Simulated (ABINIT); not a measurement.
# TbO2 (Fm-3m) in ABINIT: notebook

One crystal, TbO2, is run at these levels: PBEsol, LDA; tasks: relaxation of cell and atoms, single point.

Program: ABINIT 10.8.3 (patched build). These are calculated values, not measurements. Logs are shortened: lines on timing, memory, paths and dates and some standing lists are left out, and cuts for length are marked. The log counts tension as positive stress, the text compression.

## Step 1: The crystal as given

Symmetry: Fm-3m, No. 225, cubic system. The conventional cell has a = 5.220 Å, b = 5.220 Å, c = 5.220 Å, α = 90.00°, β = 90.00°, γ = 90.00°. Around Tb (site symmetry m-3m) lie 8 O at 2.26 Å. O (site symmetry -43m) is surrounded by 4 Tb at 2.26 Å.

## Step 2: Relaxation of cell and atoms, PBEsol, collinear spin, ferromagnetic start

The input, run.abi:

```
# Pseudopotentials
pp_dirpath "./"
pseudos "Tb.GGA_PBE-JTH.xml, O.GGA_PBE-JTH.xml"

# Structure
acell 6.9751631811 6.9751631811 6.9751631811
rprim
     0.0000000000     0.7071067812     0.7071067812
     0.7071067812     0.0000000000     0.7071067812
     0.7071067812     0.7071067812     0.0000000000
ntypat 2
znucl 65 8
natom 3
typat 1 2 2
chkprim 0
chksymtnons 0
tolsym 1.0e-6
xred
            0.0            0.0            0.0
            3/4            3/4            3/4
            1/4            1/4            1/4

# Plane-wave basis
ecut 23.0
pawecutdg 45.0
pawxcdev 0
ecutsm 0.5

# k points
kptopt 1
ngkpt 7 7 7
nshiftk 1
shiftk 0.0 0.0 0.0

# Exchange and correlation
ixc -116133

# Bands and occupations
nband 24
occopt 3
tsmear 0.05 eV

# Spin
nsppol 2
spinat
     0.0000000000     0.0000000000     6.0000000000
     0.0000000000     0.0000000000     0.0000000000
     0.0000000000     0.0000000000     0.0000000000

# SCF cycle
nstep 80
tolvrs 1.0e-10

# Output
iomode 3
prteig 0
prtebands 0
prtwf 0
prtden 0

# Relaxation
ionmov 2
optcell 2
ntime 50
tolmxf 2.0e-5
dilatmx 1.08
```

Potentials or basis: JTH PAW PBE v2.0.

Started as:

```bash
mpirun --bind-to none -np 4 abinit run.abi > log 2>&1
```

run.abo:

```text
.Version 10.8.3 of ABINIT
 Symmetries : space group Fm -3 m (#225); Bravais cF (face-center cubic)
================================================================================
 Values of the parameters that define the memory need of the present run
     intxc =       0    ionmov =       2      iscf =      17    lmnmax =      32
     lnmax =       8     mgfft =      36  mpssoang =       4    mqgrid =    3001
     natom =       3  nloc_mem =       2    nspden =       2   nspinor =       1
    nsppol =       2      nsym =      48    n1xccc =       1    ntypat =       2
    occopt =       3   xclevel =       2
       mpw =        1604          nfft =       46656          nkpt =          20
Pmy_natom=         1
 PAW method is used; the additional fine FFT grid is defined by:
   mgfftf=        48    nfftf =    110592
================================================================================
================================================================================

--------------------------------------------------------------------------------
------------- Echo of variables that govern the present computation ------------
--------------------------------------------------------------------------------
 -outvars: echo values of preprocessed input variables --------
            acell      6.9751631811E+00  6.9751631811E+00  6.9751631811E+00 Bohr
              amu      1.58925340E+02  1.59994000E+01
          chkprim           0
      chksymtnons           0
          dilatmx      1.08000000E+00
             ecut      2.30000000E+01 Hartree
           ecutsm      5.00000000E-01 Hartree
           ionmov           2
              ixc     -116133
         kptrlatt        7    0    0      0    7    0      0    0    7
          kptrlen      4.88261423E+01
            natom           3
            nband          24
            ngfft          36      36      36
          ngfftdg          48      48      48
             nkpt          20
           nspden           2
           nsppol           2
            nstep          80
             nsym          48
            ntime          50
           ntypat           2
           occopt           3
          optcell           2
        pawecutdg      4.50000000E+01 Hartree
         pawxcdev           0
           prtden           0
        prtebands           0
           prteig           0
            prtwf           0
            rprim      0.0000000000E+00  7.0710678120E-01  7.0710678120E-01
[... 743 lines left out ...]
              =  3.756405442988  3.756405442988  3.756405442988 angstroms
 Fermi (or HOMO) energy (hartree) =   0.07268   Average Vxc (hartree)=  -0.42037
 Magnetization (Bohr magneton)=  6.98638913E+00
 Total spin up =  1.89931946E+01   Total spin down =  1.20068054E+01
 Eigenvalues (hartree) for nkpt=  20  k points, SPIN UP:
 kpt#   1, nband= 24, wtk=  0.00292, kpt=  0.0000  0.0000  0.0000 (reduced coord)
  -1.58784   -0.70841   -0.70841   -0.70841   -0.57677   -0.50678   -0.10019   -0.10019
  -0.10019   -0.09617   -0.09617   -0.09617   -0.09296   -0.09296   -0.09296   -0.08505
   0.05706    0.05706    0.05706    0.26651    0.26651    0.29179    0.47785    0.47785
      occupation numbers for kpt#   1
   1.00000    1.00000    1.00000    1.00000    1.00000    1.00000    1.00000    1.00000
   1.00000    1.00000    1.00000    1.00000    1.00000    1.00000    1.00000    1.00000
   0.99980    0.99980    0.99980    0.00000    0.00000    0.00000    0.00000    0.00000
 prteigrs : prtvol=0 or 1, do not print more k-points.

 Eigenvalues (hartree) for nkpt=  20  k points, SPIN DOWN:
 kpt#   1, nband= 24, wtk=  0.00292, kpt=  0.0000  0.0000  0.0000 (reduced coord)
  -1.48813   -0.63733   -0.63733   -0.63733   -0.55510   -0.48460   -0.07500   -0.07500
  -0.07500    0.03882    0.03882    0.03882    0.08930    0.08979    0.08979    0.08979
   0.11846    0.11846    0.11846    0.29102    0.29102    0.30284    0.51632    0.51632
      occupation numbers for kpt#   1
   1.00000    1.00000    1.00000    1.00000    1.00000    1.00000    1.00000    1.00000
   1.00000    1.00000    1.00000    1.00000    0.00012    0.00009    0.00009    0.00009
   0.00000    0.00000    0.00000    0.00000    0.00000    0.00000    0.00000    0.00000
 prteigrs : prtvol=0 or 1, do not print more k-points.

--- !EnergyTerms
iteration_state     : {dtset: 1, itime: 5, icycle: 1, }
comment             : Components of total free energy in Hartree
kinetic             :  2.71375761000090E+01
hartree             :  3.53486155076480E+01
xc                  : -1.16925936895245E+01
Ewald energy        : -1.20998702022748E+02
psp_core            :  1.20921685704988E+01
local_psp           : -8.63281365361770E+01
PAW spherical_terms : -1.82106462785951E+01
internal            : -1.62651718348888E+02
'-kT*entropy'       : -1.15814912344311E-04
total_energy        : -1.62651834163801E+02
total_energy_eV     : -4.42598188304843E+03
...

--- !EnergyTermsDC
iteration_state     : {dtset: 1, itime: 5, icycle: 1, }
comment             : '"Double-counting" decomposition of free energy'
band_energy         : -1.00147746961862E+01
Ewald energy        : -1.20998702022748E+02
psp_core            :  1.20921685704988E+01
xc_dc               : -3.17521438669483E+01
PAW spherical_terms : -1.19782672783291E+01
internal            : -1.62651719293712E+02
'-kT*entropy'       : -1.15814912344311E-04
total_energy_dc     : -1.62651835108625E+02
total_energy_dc_eV  : -4.42598190875840E+03
...

--- !EnergyTermsWithPAWCore
iteration_state     : {dtset: 1, itime: 5, icycle: 1, }
comment             : 'Components of total free energy, including PAW core contributions'
Total energy        : -1.18555609781811E+04
Total energy DC     : -1.18555609791259E+04
Total energy (eV)   : -3.22606248940065E+05
Total energy DC (eV): -3.22606248965775E+05
...

 Cartesian components of stress tensor (hartree/bohr^3)
  sigma(1 1)= -3.91285557E-09  sigma(3 2)=  0.00000000E+00
  sigma(2 2)= -3.91285559E-09  sigma(3 1)=  0.00000000E+00
  sigma(3 3)= -3.91285559E-09  sigma(2 1)=  0.00000000E+00

-Cartesian components of stress tensor (GPa)         [Pressure=  1.1512E-04 GPa]
- sigma(1 1)= -1.15120186E-04  sigma(3 2)=  0.00000000E+00
- sigma(2 2)= -1.15120186E-04  sigma(3 1)=  0.00000000E+00
- sigma(3 3)= -1.15120186E-04  sigma(2 1)=  0.00000000E+00

== END DATASET(S) ==============================================================
================================================================================

 -outvars: echo values of variables after computation  --------
            acell      7.0985775051E+00  7.0985775051E+00  7.0985775051E+00 Bohr
           etotal     -1.6265183511E+02
            fcart     -0.0000000000E+00 -0.0000000000E+00 -0.0000000000E+00
                      -0.0000000000E+00 -0.0000000000E+00 -0.0000000000E+00
                      -0.0000000000E+00 -0.0000000000E+00 -0.0000000000E+00
            rprim      0.0000000000E+00  7.0710678119E-01  7.0710678119E-01
                       7.0710678119E-01  0.0000000000E+00  7.0710678119E-01
                       7.0710678119E-01  7.0710678119E-01  0.0000000000E+00
           strten     -3.9128555743E-09 -3.9128555882E-09 -3.9128555882E-09
                       0.0000000000E+00  0.0000000000E+00  0.0000000000E+00
           xangst     -5.3040104691E-32  1.4757927414E-32 -1.4757927414E-32
                       3.9842696424E+00  3.9842696424E+00  3.9842696424E+00
                       1.3280898808E+00  1.3280898808E+00  1.3280898808E+00
             xred      9.9842837177E-33 -1.5540356250E-32 -4.4282111856E-33
                       7.5000000000E-01  7.5000000000E-01  7.5000000000E-01
                       2.5000000000E-01  2.5000000000E-01  2.5000000000E-01
 Calculation completed.
```

Run time: 5.4 min. Hardware: 4 MPI ranks of Arm Neoverse V2, shared host; peak memory 0.68 GiB.

What came out:

```yaml
Free_energy: -4425.9819 eV
Relaxed_volume: 12.49 Å³/atom
Relaxed_cell: a = 3.756 Å, b = 3.756 Å, c = 3.756 Å, α = 60.00°, β = 60.00°, γ = 60.00°
Space_group_after_relaxing_to_0.05_Å: Fm-3m (No. 225)
Energy_gained_by_relaxing: 21.0 meV/atom
Ionic_steps: 5
Pressure_after_relaxing: 0.0 GPa
Band_gap_on_the_k_mesh: 0.28 eV, indirect (least direct gap 0.33 eV)
Net_moment: 6.99 μB per cell
Site_moments: Tb +6.26; O +0.29 μB
```

The path:
```tsv
step	energy change (eV)	largest force (eV/Å)	pressure (GPa)	volume (Å³)
1	0.0000	0.0000	11.02	35.56
2	-0.0549	0.0000	3.71	36.77
3	-0.0629	0.0000	0.24	37.43
4	-0.0630	0.0000	0.01	37.48
5	-0.0630	0.0000	0.00	37.48
```

Final structure:
```
Tb O
1.0
     0.00000    2.65618    2.65618
     2.65618    0.00000    2.65618
     2.65618    2.65618    0.00000
Tb O
1 2
Direct
  0.00000 0.00000 0.00000
  0.75000 0.75000 0.75000
  0.25000 0.25000 0.25000
```

Caveat: the magnetic or orbital state may not be the lowest; the PAW data sets were made with another functional, which shifts forces and pressure a little; spin-orbit coupling is left out, which moves the levels of the heavy elements; an odd mesh through Γ misses points on the zone boundary, where band edges often lie; without U or exact exchange the f levels are misplaced, which can shift volumes.

## Step 3: Single point, PBEsol, collinear spin, ferromagnetic start (cell relaxed)

The input, run.abi:

```
pp_dirpath "./"
pseudos "Tb.GGA_PBE-JTH.xml, O.GGA_PBE-JTH.xml"

acell 7.098577496 7.098577496 7.098577496
rprim
     0.0000000000     0.7071067812     0.7071067812
     0.7071067812     0.0000000000     0.7071067812
     0.7071067812     0.7071067812     0.0000000000
ntypat 2
znucl 65 8
natom 3
typat 1 2 2
xred
     0.0000000000     0.0000000000     0.0000000000
     0.7500000000     0.7500000000     0.7500000000
     0.2500000000     0.2500000000     0.2500000000
chkprim 0
chksymtnons 0
tolsym 1.0e-6

ecut 23.0
pawecutdg 45.0
pawxcdev 0

kptopt 1
ngkpt 7 7 7
nshiftk 1
shiftk 0.0 0.0 0.0

ixc -116133

nband 24
occopt 3
tsmear 0.00183747

nsppol 2
spinat
     0.0000000000     0.0000000000     6.0000000000
     0.0000000000     0.0000000000     0.0000000000
     0.0000000000     0.0000000000     0.0000000000

nstep 100
tolvrs 1.0e-9

iomode 3
prtwf 0
prtden 0
prteig 0
prtebands 0
enunit 1
```

Potentials or basis: JTH PAW PBE v2.0.

Started as:

```bash
mpirun --bind-to none -np 4 abinit run.abi > log 2>&1
```

run.abo:

```text
.Version 10.8.3 of ABINIT
 Symmetries : space group Fm -3 m (#225); Bravais cF (face-center cubic)
================================================================================
 Values of the parameters that define the memory need of the present run
     intxc =       0    ionmov =       0      iscf =      17    lmnmax =      32
     lnmax =       8     mgfft =      32  mpssoang =       4    mqgrid =    3001
     natom =       3  nloc_mem =       2    nspden =       2   nspinor =       1
    nsppol =       2      nsym =      48    n1xccc =       1    ntypat =       2
    occopt =       3   xclevel =       2
       mpw =        1345          nfft =       32768          nkpt =          20
Pmy_natom=         1
 PAW method is used; the additional fine FFT grid is defined by:
   mgfftf=        45    nfftf =     91125
================================================================================
================================================================================

--------------------------------------------------------------------------------
------------- Echo of variables that govern the present computation ------------
--------------------------------------------------------------------------------
 -outvars: echo values of preprocessed input variables --------
            acell      7.0985774960E+00  7.0985774960E+00  7.0985774960E+00 Bohr
              amu      1.58925340E+02  1.59994000E+01
          chkprim           0
      chksymtnons           0
             ecut      2.30000000E+01 Hartree
           enunit           1
[... 248 lines left out ...]
total_energy_dc     : -1.62651853958183E+02
total_energy_dc_eV  : -4.42598242168102E+03
...

--- !EnergyTermsWithPAWCore
iteration_state     : {dtset: 1, }
comment             : 'Components of total free energy, including PAW core contributions'
Total energy        : -1.18555609956280E+04
Total energy DC     : -1.18555609979754E+04
Total energy (eV)   : -3.22606249414820E+05
Total energy DC (eV): -3.22606249478698E+05
...

 Cartesian components of stress tensor (hartree/bohr^3)
  sigma(1 1)=  7.11441387E-06  sigma(3 2)=  0.00000000E+00
  sigma(2 2)=  7.11441387E-06  sigma(3 1)=  0.00000000E+00
  sigma(3 3)=  7.11441387E-06  sigma(2 1)=  0.00000000E+00

-Cartesian components of stress tensor (GPa)         [Pressure= -2.0931E-01 GPa]
- sigma(1 1)=  2.09313283E-01  sigma(3 2)=  0.00000000E+00
- sigma(2 2)=  2.09313283E-01  sigma(3 1)=  0.00000000E+00
- sigma(3 3)=  2.09313283E-01  sigma(2 1)=  0.00000000E+00

== END DATASET(S) ==============================================================
================================================================================

 -outvars: echo values of variables after computation  --------
            acell      7.0985774960E+00  7.0985774960E+00  7.0985774960E+00 Bohr
           etotal     -1.6265185396E+02
            fcart      6.9849223961E-32  2.0954767188E-31 -6.2864301564E-31
                       6.9849223961E-32 -2.0954767188E-31  2.0954767188E-31
                      -1.3969844792E-31  0.0000000000E+00  4.1909534376E-31
            rprim      0.0000000000E+00  7.0710678120E-01  7.0710678120E-01
                       7.0710678120E-01  0.0000000000E+00  7.0710678120E-01
                       7.0710678120E-01  7.0710678120E-01  0.0000000000E+00
           strten      7.1144138734E-06  7.1144138734E-06  7.1144138734E-06
                       0.0000000000E+00  0.0000000000E+00  0.0000000000E+00
           xangst      0.0000000000E+00  0.0000000000E+00  0.0000000000E+00
                       3.9842696374E+00  3.9842696374E+00  3.9842696374E+00
                       1.3280898791E+00  1.3280898791E+00  1.3280898791E+00
             xred      0.0000000000E+00  0.0000000000E+00  0.0000000000E+00
                       7.5000000000E-01  7.5000000000E-01  7.5000000000E-01
                       2.5000000000E-01  2.5000000000E-01  2.5000000000E-01
 Calculation completed.
```

It took 2.3 min on 4 MPI ranks of Arm Neoverse V2, shared host; peak memory 0.6 GiB.

What came out:

```yaml
Free_energy: -4425.9824 eV
Pressure: -0.2 GPa
Band_gap_on_the_k_mesh: 0.28 eV, indirect (least direct gap 0.33 eV)
Net_moment: 6.99 μB per cell
Site_moments: Tb +6.26; O +0.29 μB
Valence_electrons_inside_the_program's_atomic_spheres: Tb 16.51; O 4.52
```

Caveat: the magnetic or orbital state may not be the lowest; the PAW data sets were made with another functional, which shifts forces and pressure a little; spin-orbit coupling is left out, which moves the levels of the heavy elements; an odd mesh through Γ misses points on the zone boundary, where band edges often lie; without U or exact exchange the f levels are misplaced, which can shift volumes.

[end of part 1 of 2]
